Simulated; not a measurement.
TiB2: the effect of functional

TiB2:

```
Ti B
1.0
     3.04926    0.00000    0.00000
    -1.52463    2.64074    0.00000
     0.00000    0.00000    3.24978
Ti B
1 2
Direct
  0.00000 0.00000 0.00000
  0.66667 0.33333 0.50000
  0.33333 0.66667 0.50000
```

The cell isn't the ideal one: volume scaled by 1.02.

Alike in all runs:

```yaml
Program: an electronic-structure code
Task: single point
Potentials_or_basis: all-electron LAPW, scalar-relativistic
Basis_error_allowed: 0.002 eV/atom
k_mesh: 10 × 10 × 8
Occupations: fermi-dirac, width 0.05 eV
Spin: no spin polarisation
```

```tsv
functional	cutoff	pressure (GPa)
LDA	281 eV (chosen from the basis error)	-15.7
PBEsol	278 eV (chosen from the basis error)	?
r2SCAN	277 eV (chosen from the basis error)	-6.1
```

What does the run with functional PBEsol give?

Pressure -9.8 GPa.

Cost: 3 timed runs behind this (inputs of 3 atoms) needed 3.5 to 4.6 s of wall time each, on 2 threads of Intel Xeon Platinum 8375C (Ice Lake). The hosts were shared, and the program was a development build.
